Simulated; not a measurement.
Runs of the program on Te2W. The structure is orthorhombic, space group Pmn2_1 (No. 31). Conventional cell: a = 3.496 Å, b = 6.282 Å, c = 14.070 Å, α = 90.00°, β = 90.00°, γ = 90.00°. W (site symmetry m) has 6 Te at 2.71 to 2.82 Å and 2 W at 2.86 Å as nearest neighbours. W (site symmetry m) has 6 Te at 2.71 to 2.82 Å and 2 W at 2.86 Å as nearest neighbours. Te (site symmetry m) is surrounded by 3 W at 2.71 to 2.72 Å. Around Te (site symmetry m) lie 3 W at 2.81 Å. Around Te (site symmetry m) lie 3 W at 2.71 Å. Te (site symmetry m) has 3 W at 2.82 Å as nearest neighbours.

```tsv
task	level	cell	smearing	points for each segment of the path	gap on the mesh (eV)	pressure (GPa)	relaxed volume (Å³/atom)	largest force (eV/Å)
relaxation of cell and atoms	revPBE+D3(BJ)	relaxed	fermi-dirac 0.05 eV	-	none	0.0	23.76	0.01
band structure	LDA	as given	fermi-dirac 0.05 eV	10	none	-3.5	-	0.39
single point	PBE	as given	gaussian 0.012 eV	-	none	2.5	-	0.22
relaxation of cell and atoms	BLYP	relaxed	fermi-dirac 0.05 eV	-	0.05	0.0	(b)	-
relaxation of cell and atoms	LDA	relaxed	fermi-dirac 0.05 eV	-	none	0.0	24.60	-
band structure	PBEsol	as given	fermi-dirac 0.05 eV	10	none	-1.5	-	(a)
```

Alike in all rows: potentials or basis built-in PAW; no spin polarisation; k mesh 8 × 5 × 2; cutoff (eV) 420.

Estimate the missing entries.

(a) 0.23; (b) 39.85.

Caveats: the PAW data sets come from PBE, with cores solved anew for the run's functional, which leaves a small shift of forces and pressure (some runs); the plane-wave basis is chosen anew once the cell has moved, so the energies of steps on either side of that aren't comparable (some runs); spin-orbit coupling is left out, which moves the levels of the heavy elements (some runs); this functional lacks dispersion, which binds the layers, so the pressure and a relaxed spacing across them are unreliable (some runs); the volume moved by over 15 % (some runs); odd divisions of the mesh miss points on the zone boundary, where band edges often lie, so the gap on the mesh can be too wide (some runs); this functional lacks dispersion, which binds the layers, so the pressure and a relaxed spacing across them are unreliable, and here the layers came unbound (some runs).

A k mesh can miss the band edges, and the runs leave out spin-orbit coupling on Te, W.

A gap of «none» marks a metal or a gap under the smearing width.

Wall-clock times with 12 atoms in the input: PBE single point, 40 s; PBEsol band structure, 1.9 min; LDA band structure, 3.3 min; revPBE+D3(BJ) cell relaxation, 4.4 min; LDA cell relaxation, 4.6 min; BLYP cell relaxation, 19 min. They ran on 4 threads of Intel Xeon at 2.7 GHz. Launch command: `dft run input.yaml --threads 4 --pin off --max-ram 11264MiB --backend cpu --events-out ev --progress --plain --runs-dir out`. Each time covers all that its run computed. The hosts were shared, so the times are rough. The program was a development build.
